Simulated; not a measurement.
# SrPb: one input, then a changed one

The cell is COD entry 1522514, as deposited and not checked against the literature; nothing was relaxed.

First run: DFT, PBE, all-electron LAPW, scalar-relativistic.

Command: `dft run input.yaml --threads 1 --pin off --max-ram 4096MiB --backend cpu --events-out ev --progress --plain --runs-dir out` The run took 2.9 min on 1 thread of Intel(R) Xeon(R) 6975P-C (Granite Rapids), with other jobs on the host, peak memory 1.4 GiB.

```yaml
crystal:
  lattice:
    - [2.509, -6.115, 0.0]
    - [2.509, 6.115, 0.0]
    - [0.0, 0.0, 4.648]
  atoms:
    - { symbol: Sr, position: [0.868, 0.132, 0.75] }
    - { symbol: Sr, position: [0.132, 0.868, 0.25] }
    - { symbol: Pb, position: [0.578, 0.422, 0.75] }
    - { symbol: Pb, position: [0.422, 0.578, 0.25] }
kpoints:
  mp_grid: { grid: [9, 9, 9] }
  band_path:
    path:
      - [0.0, 0.0, 0.0]
      - [-0.5, 0.5, 0.0]
      - [-0.2920870425, 0.7079129575, 0.0]
      - [0.2920870425, 0.2920870425, 0.0]
      - [0.0, 0.0, 0.0]
      - [0.0, 0.0, 0.5]
      - [0.2920870425, 0.2920870425, 0.5]
      - [-0.2920870425, 0.7079129575, 0.5]
      - [-0.5, 0.5, 0.5]
    npoints: 14
scf:
  occupations: { method: fermi_dirac, width: 0.03 }
hamiltonian:
  xc: pbe
  pseudopotentials: { kind: all_electron, lapw: { basis_error: 0.001 } }
output:
  forces: true
  stress: true
  eigenvalues: true
  populations: true
  dos: { projected: true, de: 0.2, e_range: [-14, 8] }
```

Result: converged; pressure 2.11 GPa; largest force 0.814 eV/Å; no gap on the k mesh; 8 SCF iterations.

No spin–orbit coupling, which matters for the heavy atoms here.

A second run of a changed input logged this at its end:

```
Error: YAML parse error: `scf.occupations.method` is required: fixed only where the cell keeps a band gap throughout the run, explicit beside scf.occupations.values (under evaluate: without them), else a smearing such as fermi_dirac (scf.occupations.width is optional; its entry in the input reference gives the default)
```

Question: What was wrong with the input?

Answer: No occupation method, by this change (others could give a like log):
```diff
@@ -24,5 +24,5 @@
     npoints: 14
 scf:
-  occupations: { method: fermi_dirac, width: 0.03 }
+  max_iter: 75
 hamiltonian:
   xc: pbe
@@ -33,4 +33,3 @@
   eigenvalues: true
   populations: true
-  dos: { projected: true, de: 0.2, e_range: [-14, 8] }
```
